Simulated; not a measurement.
## Li: the effect of target pressure

Crystal: Li.

```
Li
1.0
     1.55050    0.89518    7.58830
    -1.55050    0.89518    7.58830
     0.00000   -1.79036    7.58830
Li
3
Direct
  0.77800 0.77800 0.77800
  0.22200 0.22200 0.22200
  0.00000 0.00000 0.00000
```

This isn't the form of Li at room conditions, which is bcc.

Alike in all runs:

| Property | Result |
| --- | --- |
| Program | unnamed code |
| Task | relaxation of cell and atoms |
| Functional | PBEsol |
| Potentials or basis | built-in PAW |
| Cutoff | 420 eV (not typed: the program's choice for these potentials) |
| k mesh | 10 × 10 × 10 |
| Occupations | fermi-dirac, width 0.05 eV |
| Spin | no spin polarisation |

Each run relaxes the cell or the atoms first.

| target pressure | relaxed volume (Å³/atom) |
| --- | --- |
| 0 GPa | ? |
| 2 GPa | 17.91 |
| 5 GPa | 15.83 |
| 10 GPa | 13.73 |
| 20 GPa | 11.44 |
| 30 GPa | 10.11 |

Task: What does the run with target pressure 0 GPa give?

Result: Relaxed volume 20.20 Å³/atom.

Worked out: In Murnaghan's law V^(-B') rises as a straight line in P. The other rows fit best with B' = 2.7, V0 = 20.06 Å³/atom and B0 = 15 GPa, which gives 20.06 Å³/atom at 0 GPa, against the run's 20.20.

Caveats: the plane-wave basis is chosen anew once the cell has moved, so the energies of steps on either side of that aren't comparable; the volume moved by over 15 % (some runs).

Runs at the PBE level aren't shown here.

Timing: 6 timed runs behind this (PBEsol cell relaxation; inputs of 3 atoms) took 3.4 to 5.7 s of wall time each (median 3.8 s), on 2 threads of AMD EPYC 9R45 (Zen 5). Launch command: `dft run input.yaml --threads 2 --pin off --max-ram 5632MiB --backend cpu --events-out ev --progress --plain --runs-dir out`. The hosts were shared with other jobs. The program was a development build.
